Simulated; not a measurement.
The system is AgO.

```xyz
8
Lattice="5.8517 0.0000 0.0000 0.0000 3.4674 0.0000 -1.6639 0.0000 5.2253" Properties=species:S:1:pos:R:3 pbc="T T T"
Ag    2.9259    1.7337    0.0000
Ag    2.0939    0.0000    2.6126
Ag   -0.8319    1.7337    2.6126
Ag    0.0000    0.0000    0.0000
O     0.5298    0.5305    3.7554
O     2.8260    2.2642    4.0825
O     3.6580    2.9369    1.4699
O     1.3618    1.2032    1.1428
```

| Item | Value |
| --- | --- |
| Program | unnamed code |
| Task | relaxation of cell and atoms |
| Functional | PBEsol |
| Potentials or basis | built-in PAW |
| Cutoff | 420 eV (not typed: the program's choice for these potentials) |
| k mesh | 5 × 8 × 5 |
| Occupations | fermi-dirac, width 0.05 eV |
| Spin | no spin polarisation |
| Hubbard terms | Ag d U = 1 eV |

At the start: volume 13.25 Å³/atom.

Task: How do energy, volume and symmetry change on relaxing?

Result: It ends after 9 steps and the volume is 13.33 Å³/atom (+0.6 %); space group P2_1/c (No. 14, to 0.05 Å).

Step by step:
```tsv
step	energy change (eV)	largest force (eV/Å)	volume (Å³)
1	0.0000	0.3636	106.02
2	-0.0212	0.1990	106.20
3	-0.0304	0.0080	106.42
4	-0.0297	0.0059	106.66
5	-0.0303	0.0034	106.50
6	-0.0329	0.0035	106.50
7	-0.0327	0.0021	106.59
8	-0.0327	0.0020	106.63
9	-0.0332	0.0020	106.63
```

Final structure:
```yaml
crystal:
  lattice:
    - [5.76612, 0.00000, -0.02838]
    - [0.00000, 3.52624, 0.00000]
    - [-1.66490, 0.00000, 5.25221]
  atoms:
    - { symbol: Ag, position: [0.50000, 0.50000, 0.00000] }
    - { symbol: Ag, position: [0.50000, 0.00000, 0.50000] }
    - { symbol: Ag, position: [0.00000, 0.50000, 0.50000] }
    - { symbol: Ag, position: [0.00000, 0.00000, 0.00000] }
    - { symbol: O, position: [0.29170, 0.16426, 0.71883] }
    - { symbol: O, position: [0.70830, 0.66426, 0.78117] }
    - { symbol: O, position: [0.70830, 0.83574, 0.28117] }
    - { symbol: O, position: [0.29170, 0.33574, 0.21883] }
```

Caveat: the plane-wave basis is chosen anew once the cell has moved, so the energies of steps on either side of that aren't comparable; the pressure holds a Pulay correction of +0.5 GPa for the finite cutoff; the PAW data sets come from PBE, with cores solved anew for the run's functional, which leaves a small shift of forces and pressure.

The PBEsol+U cell relaxation behind this (8 atoms in its input) took 74 s (wall time) on 4 threads of Arm Neoverse V1, with a peak memory of 0.83 GiB. The command was `dft run input.yaml --threads 4 --pin off --max-ram 11264MiB --backend cpu --events-out ev --progress --plain --runs-dir out`. The host was shared, and the program was a development build.
